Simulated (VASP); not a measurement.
The system is AgO.

```
Ag O
1.0
     2.37559   -2.17839    0.00000
     2.37559    2.17839    0.00000
    -0.06281    0.00000    5.57566
Ag O
2 2
Direct
  0.00000 0.50000 0.50000
  0.50000 0.00000 0.00000
  0.00358 0.99642 0.25000
  0.99642 0.00358 0.75000
```

The cell comes from a database or a generator and needn't be the stable form of this composition.

| Item | Value |
| --- | --- |
| Program | VASP 6.6.1 |
| Task | relaxation of cell and atoms |
| Functional | RPBE |
| Potentials or basis | VASP PAW PBE potentials, release 64 (Ag, O) |
| Cutoff | 600 eV |
| k mesh | 14 × 14 × 8 |
| Occupations | gaussian, width 0.1 eV |
| Spin | no spin polarisation |

At the start: pressure 8.4 GPa; volume 14.43 Å³/atom.

Problem. Where does the relaxation end?

Solution. Over 19 steps the energy falls by 31.3 meV/atom and the volume is 15.71 Å³/atom (+8.9 %); space group P4_2/mmc (No. 131, to 0.05 Å).

The path:
| step | energy change (eV) | largest force (eV/Å) | pressure (GPa) | volume (Å³) |
| --- | --- | --- | --- | --- |
| 1 | 0.0000 | 0.0059 | 8.44 | 57.71 |
| 2 | -0.0893 | 0.0153 | -2.80 | 64.29 |
| 3 | -0.1088 | 0.0099 | 0.05 | 62.16 |
| 4 | -0.1132 | 0.0105 | 0.05 | 62.29 |
| 5 | -0.1194 | 0.0120 | 0.04 | 62.63 |
| 6 | -0.1196 | 0.0123 | 0.03 | 62.69 |
| 7 | -0.1204 | 0.0100 | -0.03 | 62.76 |
| 8 | -0.1223 | 0.0031 | -0.24 | 62.96 |
| 9 | -0.1238 | 0.0115 | -0.66 | 63.32 |
| 10 | -0.1242 | 0.0118 | -0.57 | 63.26 |
| 11 | -0.1249 | 0.0124 | -0.29 | 63.07 |
| 12 | -0.1250 | 0.0136 | 0.27 | 62.68 |
| 13 | -0.1252 | 0.0130 | -0.02 | 62.87 |
| 14 | -0.1252 | 0.0131 | 0.00 | 62.86 |
| 15 | -0.1253 | 0.0104 | 0.00 | 62.86 |
| 16 | -0.1253 | 0.0027 | 0.00 | 62.86 |
| 17 | -0.1253 | 0.0131 | -0.02 | 62.84 |
| 18 | -0.1254 | 0.0055 | -0.02 | 62.85 |
| 19 | -0.1254 | 0.0044 | -0.02 | 62.85 |

Final structure:
```yaml
crystal:
  lattice:
    - [2.36262, -2.37461, 0.01138]
    - [2.36262, 2.37461, 0.01138]
    - [-0.03624, 0.00000, 5.60111]
  atoms:
    - { symbol: Ag, position: [0.00000, 0.50000, 0.50000] }
    - { symbol: Ag, position: [0.50000, 0.00000, 0.00000] }
    - { symbol: O, position: [0.00066, 0.99934, 0.25000] }
    - { symbol: O, position: [0.99934, 0.00066, 0.75000] }
```

Caveat: the PAW data sets were made with another functional, which shifts forces and pressure a little.

The RPBE cell relaxation behind this (4 atoms in its input) took 63 min of wall time on one MPI rank of Intel Xeon 6975P-C (Granite Rapids). The command was `mpirun -np 1 vasp_std > vasp.out`. The host was shared with other jobs.
